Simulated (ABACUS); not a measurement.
SrAlSi:

```xyz
3
Lattice="4.2498 0.0000 0.0000 -2.1249 3.6804 0.0000 0.0000 0.0000 4.7795" Properties=species:S:1:pos:R:3 pbc="T T T"
Sr    0.0000    0.0000    0.0000
Si    0.0000    2.4536    2.3897
Al    2.1249    1.2268    2.3897
```

Measurements of this composition are mostly on another form, of space group No. 191.

```yaml
Program: ABACUS 3.10.1
Task: single point
Functional: PBE
Potentials_or_basis: PseudoDojo NC SR 0.4.1 PBE standard
Cutoff: 925 eV
Density_cutoff: 3701 eV
Basis: plane waves
k_mesh: 7 × 7 × 6
Occupations: fermi-dirac, width 0.05 eV
Spin: no spin polarisation
```

On this cell: pressure 0.2 GPa; largest force under 0.003 eV/Å; band gap on the k mesh none (metal or under the smearing width).

The same run follows on a disturbed copy (atoms moved at random, drawn with an rms of 0.05 Å):

```xyz
3
Lattice="4.2498 0.0000 0.0000 -2.1249 3.6804 0.0000 0.0000 0.0000 4.7795" Properties=species:S:1:pos:R:3 pbc="T T T"
Sr   -0.0027    0.0176   -0.0522
Si   -0.0476    2.4080    2.4341
Al    2.1414    1.2448    2.4265
```

Question: What does the disturbed cell give?

Answer: The energy (extrapolated to zero smearing) moves by +19.5 meV/atom; pressure 0.5 GPa; largest force 0.972 eV/Å; band gap on the k mesh none (metal or under the smearing width).

Forces in eV/Å, atoms in the order of the input:
```
Sr  -0.019 -0.077  0.358
Si   0.708  0.646 -0.158
Al  -0.689 -0.569 -0.199
```

Stress tensor (GPa, compression positive):
```
 1.97  1.14 -0.02
 1.14 -0.19 -0.07
-0.02 -0.07 -0.16
```

Time and hardware: of two timed runs behind this (PBE single point; inputs of 3 atoms), the shorter took 6.8 s of wall time and the longer 26 s, on 4 MPI ranks of Intel Xeon 6975P-C (Granite Rapids). Launch command: `OMP_NUM_THREADS=1 mpirun -np 4 abacus > log`. The hosts were shared with other jobs.
